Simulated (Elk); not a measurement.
## B2W with the speed of light scaled

```yaml
crystal:
  lattice:
    - [3.02000, 0.00000, 0.00000]
    - [-1.51000, 2.61540, 0.00000]
    - [0.00000, 0.00000, 3.05000]
  atoms:
    - { symbol: B, position: [0.33333, 0.66667, 0.50000] }
    - { symbol: B, position: [0.66667, 0.33333, 0.50000] }
    - { symbol: W, position: [0.00000, 0.00000, 0.00000] }
```

The cell is entry 1510851 of the Crystallography Open Database, unrelaxed.

Computed with Elk 11.2.3 (with local patches); functional PBE, with spin–orbit coupling. Settings: a Γ-centred 12×12×10 k mesh, Fermi–Dirac smearing of 0.054 eV, R·Kmax = 7.5, lmax = 8, sphere radii B 1.56, W 2.43 bohr, no spin polarisation. Methods: all-electron APW+lo with Dirac cores.

Elk adds spin–orbit coupling in a second variation, which leaves splittings of heavy p states low (gaps of thallium halides came out 0.2 eV above those of Dirac's equation). Elk's basis wasn't converged run by run.

The speed of light is multiplied by the factor in the first column at a fixed cell: 100 is the non-relativistic limit, and factors under 1 make relativity stronger than in nature. Core levels are depths below the Fermi level (valence top where gapped).

```
c/c0  W 4s (eV)  W 4p splitting (eV)  sphere electrons − Z, W
   1      565.0                67.80                        ?
 1.5      509.9                26.36                   -1.812
   2      493.3                14.20                        ?
   3      482.2                 6.12                   -1.787
 100      473.7                 0.01                   -1.778
```

Give the missing entry: row "1", column "sphere electrons − Z, W".

-1.847.

Give the missing entry: row "2", column "sphere electrons − Z, W".

-1.798.

How does the W 4p splitting scale with c?

From c/c0 = 1 to 3 it falls from 67.80 to 6.12 eV, a power of c^-2.19. First-order theory gives c^−2; the excess comes from higher orders in (Z/c)², which pull the p1/2 state in.

Run times: 5 timed runs behind this (inputs of 3 atoms) took 4.4 to 4.8 min of wall time each (median 4.6 min), on one thread of Arm Neoverse V1. Launch command: `OMP_NUM_THREADS=1 elk`. The hosts were shared with other jobs, which can slow a run.
